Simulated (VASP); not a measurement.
The system is SnF3.

```
CELL_PARAMETERS angstrom
0.00000 4.16050 4.16050
4.16050 0.00000 4.16050
4.16050 4.16050 0.00000
ATOMIC_POSITIONS crystal
Sn 0.00000 0.00000 0.00000
Sn 0.50000 0.50000 0.50000
F 0.72400 0.27600 0.27600
F 0.27600 0.72400 0.27600
F 0.27600 0.72400 0.72400
F 0.72400 0.27600 0.72400
F 0.27600 0.27600 0.72400
F 0.72400 0.72400 0.27600
```

* Program: VASP 6.6.1
* Task: relaxation of cell and atoms
* Functional: PBE
* Potentials or basis: VASP PAW PBE potentials, release 64 (Sn_d, F)
* Cutoff: 520 eV
* k mesh: 6 × 6 × 6
* Occupations: gaussian, width 0.03 eV
* Spin: no spin polarisation

At the start: pressure 20.3 GPa; volume 18.00 Å³/atom.

Question: How do energy, volume and symmetry change on relaxing?

Answer: Over 9 steps the energy falls by 209.4 meV/atom and the volume is 20.96 Å³/atom (+16.4 %); space group Fm-3m (No. 225, to 0.05 Å).

Step by step:
```
step  energy change (eV)  largest force (eV/Å)  pressure (GPa)  volume (Å³)
   1              0.0000                3.1713           20.28       144.03
   2              0.2605                1.2484          -11.76       196.96
   3             -1.6342                0.4409           -0.02       165.28
   4             -1.6394                0.3589            0.56       164.30
   5             -1.6402                0.3155            0.87       163.81
   6             -1.6672                0.1910            0.10       166.35
   7             -1.6735                0.0969           -0.43       168.29
   8             -1.6744                0.0726            0.35       167.23
   9             -1.6755                0.0011            0.01       167.68
```

Final structure:
```
CELL_PARAMETERS angstrom
0.00000 4.37676 4.37676
4.37676 0.00000 4.37676
4.37676 4.37676 0.00000
ATOMIC_POSITIONS crystal
Sn 0.00000 0.00000 0.00000
Sn 0.50000 0.50000 0.50000
F 0.72939 0.27061 0.27061
F 0.27061 0.72939 0.27061
F 0.27061 0.72939 0.72939
F 0.72939 0.27061 0.72939
F 0.27061 0.27061 0.72939
F 0.72939 0.72939 0.27061
```

Caveat: the volume moved by over 15 % at a fixed basis, so the end points are rough; the volume moved by +16 % from the deposited cell, more than functionals usually miss.

Run time: the PBE cell relaxation behind this (8 atoms in its input) took 4.4 min of wall time on 2 MPI ranks of Intel Xeon Platinum 8488C (Sapphire Rapids). The command was `mpirun -np 2 vasp_std > vasp.out`. The host was shared, so the time is rough.
